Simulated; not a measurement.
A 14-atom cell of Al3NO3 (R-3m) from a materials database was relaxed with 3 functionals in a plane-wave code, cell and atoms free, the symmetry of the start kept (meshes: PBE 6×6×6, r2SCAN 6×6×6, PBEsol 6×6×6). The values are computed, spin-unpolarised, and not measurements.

The PBE result:
```yaml
crystal:
  lattice:
    - [2.83518, 1.63689, 4.69818]
    - [-2.83518, 1.63689, 4.69818]
    - [0.00000, -3.27378, 4.69818]
  atoms:
    - { symbol: Al, position: [0.86684, 0.86684, 0.86684] }
    - { symbol: Al, position: [0.13316, 0.13316, 0.13316] }
    - { symbol: Al, position: [0.50000, 0.50000, 0.50000] }
    - { symbol: Al, position: [0.50000, 0.00000, 0.50000] }
    - { symbol: Al, position: [0.50000, 0.50000, 0.00000] }
    - { symbol: Al, position: [0.00000, 0.50000, 0.50000] }
    - { symbol: N, position: [0.26300, 0.26300, 0.26300] }
    - { symbol: N, position: [0.73700, 0.73700, 0.73700] }
    - { symbol: O, position: [0.25946, 0.73403, 0.25946] }
    - { symbol: O, position: [0.25946, 0.25946, 0.73403] }
    - { symbol: O, position: [0.73403, 0.25946, 0.25946] }
    - { symbol: O, position: [0.74054, 0.26597, 0.74054] }
    - { symbol: O, position: [0.74054, 0.74054, 0.26597] }
    - { symbol: O, position: [0.26597, 0.74054, 0.74054] }
```

The symmetry is R-3m (No. 166, trigonal); a = 5.670 Å, c = 14.095 Å in the conventional setting, 9.34 Å³ an atom. Around Al lie 1 N at 1.83 Å and 3 O at 1.85 Å; around Al lie 6 O at 1.94 Å; around Al lie 2 N at 1.91 Å and 4 O at 1.99 Å; around N lie 4 Al at 1.83–1.91 Å; around O lie 4 Al at 1.85–1.99 Å.

Q: Order the functionals by the relaxed volume, smallest first.
A. PBE
B. r2SCAN
C. PBEsol

A: B (9.08 Å³/atom), C (9.15 Å³/atom), A (9.34 Å³/atom).

Q: What lattice does r2SCAN give?

A: a = 5.617 Å, c = 13.953 Å; the volume differs by -2.9 % from PBE's. Al is surrounded by 1 N at 1.81 Å and 3 O at 1.84 Å; Al is surrounded by 6 O at 1.92 Å; Al is surrounded by 2 N at 1.90 Å and 4 O at 1.97 Å (further sites aren't listed).

Q: What lattice does PBEsol give?

A: a = 5.629 Å, c = 13.996 Å; the volume differs by -2.1 % from PBE's. Al is surrounded by 1 N at 1.82 Å and 3 O at 1.84 Å; Al is surrounded by 6 O at 1.93 Å; Al is surrounded by 2 N at 1.90 Å and 4 O at 1.97 Å (further sites aren't listed).

Q: Held at the r2SCAN cell, what mean stress does PBE find, and does its sign point to its own minimum?

A: Yes. PBE +6.56 GPa, and its relaxed volume is +3.0 % from r2SCAN's. Compression counts positive, so a positive stress asks for a larger cell.

Wall-clock times with 14 atoms in the input: PBE band structure, 6.7 s; PBE relaxation, 9.8 s; PBEsol relaxation, 13 s; r2SCAN relaxation, 15 s. They ran on one NVIDIA H100 GPU, with 2 threads of AMD EPYC 7R13 (Zen 3). The times give a sense of scale, and aren't a controlled comparison. The hosts were shared, and the program was a development build.
